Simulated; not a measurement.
Density of states of GePt3 (C2/m, a = 7.867 Å, b = 7.892 Å, c = 5.478 Å, α = 90.00°, β = 133.69°, γ = 90.00°), in states per eV and primitive cell, averaged over bins of 0.3 eV. Level of theory: DFT r2SCAN, scalar-relativistic, plane waves, PAW.

Cutoff 500 eV; k points 8×8×10 on the computed 8-atom cell (Γ-centred); Gaussian smearing, width 0.10 eV; no spin polarisation.

The cell is relaxed at this level. The states (both spins) are summed by tetrahedra on a 12×12×15 mesh at the self-consistent density. Energies are bin centres; the table starts no lower than −8 eV and ends at 6 eV, or lower where the solved bands end.

It is a metal at this level.

| E − E_F (eV) | total | Pt 5d | Ge 4p | Pt 6s | Ge 4s |
| --- | --- | --- | --- | --- | --- |
| -7.90 | 2.13 | 0.57 | 0.71 | 0.73 | 0.07 |
| -7.60 | 3.26 | 1.11 | 0.98 | 0.98 | 0.12 |
| -7.30 | 4.49 | 1.91 | 1.18 | 1.15 | 0.17 |
| -7.00 | 5.14 | 2.63 | 1.28 | 1.05 | 0.10 |
| -6.70 | 3.30 | 1.81 | 0.81 | 0.61 | 0.04 |
| -6.40 | 5.41 | 3.62 | 1.05 | 0.65 | 0.03 |
| -6.10 | 8.29 | 6.47 | 1.19 | 0.54 | 0.03 |
| -5.80 | 8.95 | 7.20 | 1.16 | 0.48 | 0.04 |
| -5.50 | 8.36 | 6.87 | 0.86 | 0.50 | 0.04 |
| -5.20 | 8.37 | 7.34 | 0.48 | 0.44 | 0.03 |
| -4.90 | 10.03 | 8.91 | 0.57 | 0.40 | 0.04 |
| -4.60 | 11.52 | 10.35 | 0.71 | 0.28 | 0.04 |
| -4.30 | 11.73 | 10.45 | 0.79 | 0.28 | 0.05 |
| -4.00 | 11.90 | 10.58 | 0.78 | 0.32 | 0.05 |
| -3.70 | 10.21 | 9.15 | 0.53 | 0.32 | 0.05 |
| -3.40 | 10.27 | 9.37 | 0.34 | 0.31 | 0.08 |
| -3.10 | 10.36 | 9.44 | 0.36 | 0.30 | 0.07 |
| -2.80 | 10.57 | 9.58 | 0.32 | 0.38 | 0.08 |
| -2.50 | 12.04 | 11.02 | 0.32 | 0.38 | 0.09 |
| -2.20 | 9.85 | 8.95 | 0.30 | 0.30 | 0.10 |
| -1.90 | 10.11 | 8.94 | 0.31 | 0.37 | 0.20 |
| -1.60 | 8.77 | 7.70 | 0.28 | 0.35 | 0.18 |
| -1.30 | 7.77 | 6.83 | 0.22 | 0.32 | 0.17 |
| -1.00 | 7.34 | 6.44 | 0.25 | 0.26 | 0.20 |
| -0.70 | 4.39 | 4.01 | 0.12 | 0.11 | 0.08 |
| -0.40 | 5.59 | 4.96 | 0.17 | 0.17 | 0.19 |
| -0.10 | 2.20 | 1.87 | 0.11 | 0.07 | 0.09 |
| 0.20 | 1.27 | 0.87 | 0.23 | 0.06 | 0.06 |
| 0.50 | 3.11 | 1.96 | 0.66 | 0.23 | 0.13 |
| 0.80 | 4.10 | 2.45 | 0.90 | 0.43 | 0.16 |
| 1.10 | 3.26 | 1.62 | 0.86 | 0.42 | 0.17 |
| 1.40 | 4.54 | 2.04 | 1.26 | 0.67 | 0.32 |
| 1.70 | 3.68 | 1.44 | 1.06 | 0.62 | 0.34 |
| 2.00 | 3.46 | 1.15 | 0.97 | 0.70 | 0.38 |
| 2.30 | 2.20 | 0.67 | 0.73 | 0.39 | 0.19 |
| 2.60 | 2.41 | 0.65 | 0.82 | 0.47 | 0.18 |
| 2.90 | 2.37 | 0.56 | 0.81 | 0.48 | 0.19 |
| 3.20 | 2.22 | 0.45 | 0.72 | 0.50 | 0.19 |
| 3.50 | 2.16 | 0.38 | 0.65 | 0.55 | 0.18 |
| 3.80 | 2.36 | 0.39 | 0.63 | 0.70 | 0.15 |
| 4.10 | 2.42 | 0.41 | 0.53 | 0.93 | 0.09 |
| 4.40 | 2.02 | 0.32 | 0.39 | 0.86 | 0.07 |
| 4.70 | 2.20 | 0.30 | 0.44 | 0.94 | 0.07 |
| 5.00 | 2.91 | 0.34 | 0.65 | 1.16 | 0.09 |
| 5.30 | 2.35 | 0.25 | 0.56 | 0.85 | 0.06 |
| 5.60 | 2.60 | 0.26 | 0.68 | 0.90 | 0.05 |

The columns after the total are the main Löwdin projections on the occupied valence shells of the potentials; 2 others are left out. The rest of the total lies in those, in shells that are empty in the free atom, which aren't projected, and between the atoms.

Spin-orbit coupling is left out, which matters for the bands of heavy elements.

Whether GePt3 exists in this form wasn't checked.

Cost: 1 run of about 7.9 core-minutes, on Oxide Virtual Turin-like Processor (Zen 5) (shared hosts).